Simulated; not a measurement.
## HfPbO3: equation of state with PBE

HfPbO3:

```
Pb Hf O
1.0
     4.15548    0.00000    0.00000
     0.00000    4.15548    0.00000
     0.00000    0.00000    4.15548
Pb Hf O
1 1 3
Cartesian
  0.0000 0.0000 0.0000
  2.0777 2.0777 2.0777
  2.0777 2.0777 0.0000
  2.0777 0.0000 2.0777
  0.0000 2.0777 2.0777
```

The cell comes from a database or a generator and needn't be the stable form of this composition.

* Program: an electronic-structure code
* Task: equation of state
* Functional: PBE
* Potentials or basis: all-electron LAPW, scalar-relativistic
* Basis error allowed: 0.001 eV/atom
* k mesh: 7 × 7 × 7
* Occupations: fermi-dirac, width 0.05 eV
* Spin: no spin polarisation

The equilibrium volume is 14.46 Å³/atom and the bulk modulus is 162 GPa. The pressure derivative of the bulk modulus is 4.4.

Energy against volume, from the lowest point:
| volume (Å³/atom) | energy (meV/atom) |
| --- | --- |
| 13.490 | 36.98 |
| 13.777 | 17.46 |
| 14.064 | 5.39 |
| 14.351 | 0.00 |
| 14.638 | 0.61 |
| 14.925 | 6.63 |
| 15.212 | 17.51 |

All runs of the series together: 77 s on 4 threads of Intel(R) Xeon(R) CPU @ 2.60GHz (Ice Lake), on a shared host.

Spin-orbit coupling is left out, which matters for the levels of Hf, Pb.
